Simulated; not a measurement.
Wanted: the native input for a run.

```
Task                  : relaxation of cell and atoms
Functional            : PBEsol
Potentials or basis   : built-in PAW
Cutoff                : 420 eV (not typed: the program's choice for these potentials)
k mesh                : 10 × 10 × 10
Occupations           : fermi-dirac, width 0.05 eV
Spin                  : no spin polarisation
Target pressure       : 2 GPa
Target pressure (GPa) : 2
```

NbMoW:

```
CELL_PARAMETERS angstrom
0.00000 2.27316 6.80817
1.60428 0.00000 6.80817
1.60428 2.27316 0.00000
ATOMIC_POSITIONS crystal
W 0.66307 0.66307 0.33693
Mo 0.00325 0.00325 0.99675
Nb 0.33368 0.33368 0.66632
```

The cell comes from a database or a generator and needn't be the stable form of this composition.

The input as run:

input.yaml

```yaml
crystal:
  lattice:
    - [0.0, 2.27316204, 6.80817098]
    - [1.60428321, 0.0, 6.80817098]
    - [1.60428321, 2.27316204, 0.0]
  atoms:
    - { symbol: W, position: [0.66307042, 0.66307042, 0.33692958] }
    - { symbol: Mo, position: [0.00325105, 0.00325105, 0.99674895] }
    - { symbol: Nb, position: [0.33367754, 0.33367754, 0.66632246] }
hamiltonian:
  xc: pbesol
  pseudopotentials: { kind: paw }
kpoints:
  mp_grid: { grid: [10, 10, 10] }
scf:
  occupations: { method: fermi_dirac, width: 0.05 }
output:
  forces: true
  stress: true
  eigenvalues: true
  write_density: true
  write_potential: true
  elf: true
  volumetric_format: npy
relax:
  f_tol: 0.01
  max_steps: 40
  cell: { stress_tol: 0.05, p_target: 2.0 }
```

Potentials or basis: built-in PAW.

Run with:

```bash
$ dft run input.yaml --threads 2 --pin off --max-ram 5632MiB --backend cpu --events-out ev --progress --plain --runs-dir out
```

Results of the run:

The relaxed volume is 15.95 Å³/atom, the relaxed cell is a = 7.091 Å, b = 6.910 Å, c = 2.748 Å, α = 82.41°, β = 75.00°, γ = 22.59° and the space group after relaxing (to 0.05 Å) is Fmm2 (No. 42). The energy change on relaxing (the enthalpy is what falls) is -10.9 meV/atom and the ionic steps are 7. The pressure after relaxing is 2.0 GPa. The largest force after relaxing is 0.006 eV/Å and the band gap on the k mesh is none (metal or under the smearing width).

Caveat: the plane-wave basis is chosen anew once the cell has moved, so the energies of steps on either side of that aren't comparable; the PAW data sets come from PBE, with cores solved anew for the run's functional, which leaves a small shift of forces and pressure.

It took 85 s on 2 threads of Intel(R) Xeon(R) Platinum 8259CL CPU @ 2.50GHz (Skylake/Cascade Lake), on a shared host, peak memory 0.61 GiB.
